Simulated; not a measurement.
# BeTe (P1): convergence with xc grid

Aim: find how far xc grid must go before the results for BeTe settle, at PBEsol. This setting moves, with any that are tied to it; all else stays.

Everything below comes from runs of the program. Logs are shortened: lines on timing, memory, paths and dates and some standing lists are left out, and cuts for length are marked.

### Step 1. The cell of the first run

The typed cell holds 2 atoms: a = 3.917 Å, b = 3.917 Å, c = 3.917 Å, α = 60.00°, β = 60.00°, γ = 60.00°.

The cell isn't the ideal one: atoms moved at random, drawn with an rms of 0.05 Å.

### Step 2. With xc grid 1

File input.yaml:

```yaml
crystal:
  lattice:
    - [0.0, 2.77, 2.77]
    - [2.77, 0.0, 2.77]
    - [2.77, 2.77, 0.0]
  atoms:
    - { symbol: Te, position: [0.753751, 0.758067, 0.732125] }
    - { symbol: Be, position: [0.004972, -0.013314, 0.001937] }
kpoints:
  mp_grid: { grid: [5, 5, 5] }
scf:
  occupations: { method: fermi_dirac, width: 0.05 }
hamiltonian:
  xc: pbesol
  pseudopotentials: { kind: all_electron, lapw: { basis_error: 0.001 } }
output:
  forces: true
  stress: true
  eigenvalues: true
basis:
  xc_grid: 1
```

Potentials or basis: all-electron LAPW, scalar-relativistic.

Run with:

```sh
$ dft run input.yaml --threads 1 --pin off --max-ram 3072MiB --backend cpu --events-out ev --progress --plain --runs-dir out
```

Output:

```text
Warning: RAYON_NUM_THREADS=1 ignored (pool sized by the plan → 1); use --threads N
LAPW: plane waves up to 8.003 Å⁻¹, error target 1.0e-3 eV per atom; small_component_spin mean_spin; Be in spheres of 0.925 Å, 4 of its electrons in bands, Dirac shells []; Te in spheres of 1.411 Å, 24 of its electrons in bands, Dirac shells [] (how accurate: hamiltonian.pseudopotentials.lapw.basis_error, Limitations)
Engine: dft, x86_64-unknown-linux-gnu
Pseudopotentials: kind: all_electron
Pseudopotential: Te, LAPW, valence charge 24, lapw/all_electron/scalar/gaussian/Te, Koelling and Harmon's equation, gaussian nucleus
Pseudopotential: Be, LAPW, valence charge 4, lapw/all_electron/scalar/gaussian/Be, Koelling and Harmon's equation, gaussian nucleus
Functional definition: PBEsol
  exchange = pbesol_x
  correlation = pbesol_c
Crystal: 2 atoms, lattice volume = 42.508 Å³
Basis set: ecut = 244.00353973218145 eV, 339 PW (Γ), exchange–correlation at level 1
Bands: 18, of which v1, the nominal top of the filled ones, is band 14 counted from 1 (13 counted from 0)
Symmetry: 1 space group operations
Space group: P1 (ITA 1), of the structure as read, at distance tolerance 3.5e-5 Å
k-points: 63 of 125 (time reversal used)
Non-local potential: Te, projectors of the file, none
Non-local potential: Be, projectors of the file, none
Initial density: superposition of atomic densities (chi_scale 0.1, normalization cell, long waves kept (reshape's long-wave potential 0.00 eV rms))
Initial wavefunctions: plane waves of lowest kinetic energy (no species holds an atomic orbital)
Functional: x = pbesol(κ = 0.804, μ = 0.12345679012345678), c = pbesol(β = 0.046)
iter 1 solved again at ethr=1.82e-3 eV; its pass at ethr=1.00e-1 eV (dr2=5.09e-1 eV) is discarded
SCF iter   1: F=—  HF=-185206.268433 eV  |F-HF|=—  |Δ(HF+E_count)|=         —  Δρ=2.91e-2  dr2=5.10e-1  ethr=1.82e-3  ⟨swp⟩=2.0  Hψ=8173  notcnv=0
preconditioner: auto → none  [insulator: Δε(μ)=1.624 eV  Ē_g=10.520 eV  σ=0.050 eV  W_gap=1.00  n_scr=14 (ndim 8)  ℏωp=16.1 eV  f_vac=0.003  D(μ)=0.00/eV (n_scr^D=0)  ε∞_Penn≈3.3]
SCF iter   2: F=—  HF=-185206.105416 eV  |F-HF|=—  |Δ(HF+E_count)|=   1.63e-1  Δρ=1.03e-2  dr2=5.49e-2  ethr=1.82e-3  ⟨swp⟩=3.0  Hψ=3574  notcnv=0
iter 3 solved again at ethr=6.83e-6 eV; its pass at ethr=1.96e-4 eV (dr2=1.91e-3 eV) is discarded
SCF iter   3: F=—  HF=-185206.094244 eV  |F-HF|=—  |Δ(HF+E_count)|=   1.12e-2  Δρ=2.24e-3  dr2=1.90e-3  ethr=6.83e-6  ⟨swp⟩=2.0  Hψ=5669  notcnv=0
SCF iter   4: F=—  HF=-185206.093785 eV  |F-HF|=—  |Δ(HF+E_count)|=         —  Δρ=5.48e-4  dr2=1.48e-4  ethr=6.78e-6  ⟨swp⟩=3.0  Hψ=3241  notcnv=0
the basis was enlarged: its passes take 161.6 KiB over the memory plan, 1 of 1 planned eigensolver slots
SCF iter   5: F=—  HF=-185206.093800 eV  |F-HF|=—  |Δ(HF+E_count)|=   1.48e-5  Δρ=1.02e-4  dr2=3.45e-6  ethr=5.28e-7  ⟨swp⟩=2.0  Hψ=3147  notcnv=0
SCF iter   6: F=-185206.093803 eV  HF=-185206.093803 eV  |F-HF|=3.38e-8  |Δ(HF+E_count)|=   2.60e-6  Δρ=9.23e-6  dr2=2.23e-8  ethr=1.23e-8  ⟨swp⟩=2.9  Hψ=3264  notcnv=0
SCF 1 converged in 6 iterations: F = -185206.093803 eV  dr2 = 2.23e-8
SCF converged after 6 iterations
Free energy (F): -185206.093803 eV
Harris-Foulkes:  -185206.093803 eV  (|F-HF|=3.38e-8)
Internal energy: -185206.093803 eV  (E = F + TS)
E sigma→0 (E₀):  -185206.093803 eV
Fermi energy:    10.710772 eV
--- Per-component energies (eV) ---
  E_band       = -1301.076822
  E_kinetic    = 195556.161151
  E_xc         = -4788.723755
  E_electrostatic = -375973.531198  (all electrons and nuclei)
  E_smearing   = -0.000000  (= −TS)
  E_closure    = 0.000000  (closes the sum)
  E_atoms      = -185197.955349  (free atoms, spherical and without spin; not in F)
  Σ components = -185206.093803   (vs F -185206.093803, Δ=0.00e0)
  Basis errors (estimates in eV, not in F): energy 5.2e-4 per atom: plane waves 4.9e-4 (2.8e-4 summed), levels above the bands 1.9e-62, relativity 1.1e-8, radial functions 2.9e-5, core shells 3.5e-9; eigenvalues (radial functions only) 1.9e-6; not estimated: angular momenta, meshes, grids; target (lapw.basis_error) 1.0e-3; muffin-tin radii Be 0.925 Å, Te 1.411 Å
--- Forces (eV/Å), atoms counted from 1 ---
  atom   1  Te     0.04182935     0.43463851    -0.41639369
  atom   2  Be    -0.04183037    -0.43465392     0.41640860
  max |Σ_I F_I| component: 1.54e-5 eV/Å
--- Stress (GPa, compression-positive) ---
        2.654257       1.217992      -1.271798
        1.217992       2.553824      -0.123276
       -1.271798      -0.123276       2.561917
  P = ⅓ Tr σ = 2.5900 GPa (25.900 kbar)
--- Band table (eV; the first three rows and the last of 63) ---
  k-point 0: bands = ["-148.9917", "-99.1008", "-99.0989", "-99.0963", "-89.8335", "-26.5770", "-26.5721", "-26.5651", "-26.5533", "-26.5525", "-2.9751", "9.4378", "9.6890", "9.9446", "13.1187", "13.2643", "13.4451", "13.7902"]
  k-point 1: bands = ["-148.9917", "-99.1008", "-99.0989", "-99.0963", "-89.8335", "-26.5761", "-26.5702", "-26.5635", "-26.5533", "-26.5528", "-2.5798", "6.8896", "9.1046", "9.3379", "13.1936", "13.9183", "14.1366", "16.2753"]
  k-point 2: bands = ["-148.9917", "-99.1009", "-99.0989", "-99.0963", "-89.8335", "-26.5746", "-26.5672", "-26.5613", "-26.5531", "-26.5528", "-1.7026", "4.1675", "8.4782", "8.7181", "12.9417", "14.1937", "14.5476", "17.4828"]
  k-point 62: bands = ["-148.9917", "-99.1008", "-99.0989", "-99.0963", "-89.8335", "-26.5728", "-26.5680", "-26.5622", "-26.5528", "-26.5509", "-1.3007", "4.2456", "6.6029", "8.0408", "13.0328", "15.3364", "15.6316", "17.8232"]
```

Run time: 28 s. Hardware: 1 thread of Intel Xeon at 2.50GHz (Skylake/Cascade Lake), shared host; peak memory 0.31 GiB.

Results:

| Property | Result |
| --- | --- |
| Free energy | -185206.0938 eV |
| Pressure | 2.6 GPa |
| Largest force | 0.603 eV/Å |
| Band gap on the k mesh | 1.62 eV, indirect (least direct gap 3.17 eV) |

### Step 3. With xc grid 2

input.yaml, as its differences from that of step 2:

```diff
@@ -20,2 +20,2 @@
 basis:
-  xc_grid: 1
+  xc_grid: 2
```

Potentials or basis: all-electron LAPW, scalar-relativistic.

Run with:

```sh
$ dft run input.yaml --threads 1 --pin off --max-ram 3072MiB --backend cpu --events-out ev --progress --plain --runs-dir out
```

Run time: 30 s. Hardware: 1 thread of Intel Xeon at 2.50GHz (Skylake/Cascade Lake), shared host; peak memory 0.31 GiB.

What came out:

| Quantity | Value |
| --- | --- |
| Free energy | -185206.0938 eV |
| Pressure | 2.6 GPa |
| Largest force | 0.603 eV/Å |
| Band gap on the k mesh | 1.62 eV, indirect (least direct gap 3.17 eV) |

### Step 4. With xc grid 3

input.yaml, as its differences from that of step 3:

```diff
@@ -20,2 +20,2 @@
 basis:
-  xc_grid: 2
+  xc_grid: 3
```

Run with:

```sh
$ dft run input.yaml --threads 1 --pin off --max-ram 3072MiB --backend cpu --events-out ev --progress --plain --runs-dir out
```

Wall time 26 s (1 thread of Intel Xeon at 2.50GHz (Skylake/Cascade Lake), shared host); peak memory 0.3 GiB.

It converged, with:

```
Free energy            : -185206.0938 eV
Pressure               : 2.6 GPa
Largest force          : 0.603 eV/Å
Band gap on the k mesh : 1.62 eV, indirect (least direct gap 3.17 eV)
```

### Step 5. With xc grid 4

input.yaml, as its differences from that of step 4:

```diff
@@ -20,2 +20,2 @@
 basis:
-  xc_grid: 3
+  xc_grid: 4
```

Run with:

```sh
$ dft run input.yaml --threads 1 --pin off --max-ram 3072MiB --backend cpu --events-out ev --progress --plain --runs-dir out
```

It took 25 s on 1 thread of Intel Xeon at 2.50GHz (Skylake/Cascade Lake), shared host; peak memory 0.31 GiB.

The run converged. Its results:

```
Free energy            : -185206.0938 eV
Pressure               : 2.6 GPa
Largest force          : 0.603 eV/Å
Band gap on the k mesh : 1.62 eV, indirect (least direct gap 3.17 eV)
```

### Step 6. The series at a glance

| xc grid | energy less the tightest run, at zero smearing (meV/atom) | SCF cycles | CPU time (s) | peak memory (GiB) |
| --- | --- | --- | --- | --- |
| 1 | 0.00 | 6 | 28 | 0.31 |
| 2 | 0.00 | 6 | 29 | 0.31 |
| 3 | 0.00 | 6 | 26 | 0.3 |
| 4 | 0.00 | 6 | 25 | 0.31 |

Against the tightest run, the energy stays within 1 meV/atom from 1 on. The tightest run that finished is the yardstick and may itself not be fully converged.

Caveats: spin-orbit coupling is left out, which moves the levels of the heavy elements; an odd mesh through Γ misses points on the zone boundary, where band edges often lie.
